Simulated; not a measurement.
**Sr2LuTaO6: 176Lu nuclear quadrupole resonance**

Cell: a computed structure from the Materials Project (it need not be an observed phase), atoms as given.

Space group Pnn2 (No. 34); a = 5.8910, b = 8.2984, c = 5.8627 Å.

```
site  Wyckoff  site symmetry       x       y       z
  Sr       4c              1  0.4837  0.2519  0.0020
  Lu       2a            ..2  0.0000  0.0000  0.0030
  Ta       2b            ..2  0.0000  0.5000  0.0033
  O9       4c              1  0.5104  0.2399  0.4864
 O13       4c              1  0.2317  0.4973  0.2514
 O17       4c              1  0.2504  0.0070  0.2732
```

One atom of each set is listed.

Computed with an electronic-structure code: DFT, r2SCAN, plane waves and PAW, scalar-relativistic, 500 eV cutoff, Γ-centred 4×3×4 k-points, Fermi–Dirac smearing 0.02 eV.

176Lu: I = 7, Q = 4970 mb (year-2017 value). Static lattice, zero field.

Q: Predict the zero-field 176Lu lines of each site.

A: The lines follow from diagonalising the quadrupole Hamiltonian. At large η the states mix, and weaker lines appear at sums of the main ones; lines under 5 % of the strongest are left out.

```json
{"site": "Lu", "atoms": "2", "V_zz (10²¹ V/m²)": "-3.24", "C_Q (MHz)": "-389", "η": "0.88", "line frequencies (MHz)": "0.00043, 0.00241, 0.0273, 0.115, 0.622, 1.82, 5.27, 9.70, 15.0, 16.4, 18.2, 22.2, 22.8, 26.1, 27.5, 27.9, 27.9, 28.1, 28.1, 29.8, 29.9, 32.3, 32.3, 32.9, 32.9, 35.6, 35.7, 39.4, 39.4, 39.5, 39.5"}
```

Q: And for 175Lu (I = 7/2, Q = 3490 mb) on Lu?

A: C_Q scales with Q to -273 MHz, with lines at 35.9, 47.5, 53.7 MHz.

The largest force is 0.4 eV/Å, so the atoms aren't at the calculated equilibrium and relaxing them would move these values. Without spin–orbit coupling the gradients at and beside Lu can be off by some per cent, at some sites by more.

The run took 4.2 min of wall time (4.2 min of CPU time) and 1.3 GiB at its peak, on 1 thread of Arm Neoverse V1 (aarch64; 8 cores open to the job, memory cap 2.5 GiB, no GPU), a shared host with a load of 0.7 a core.
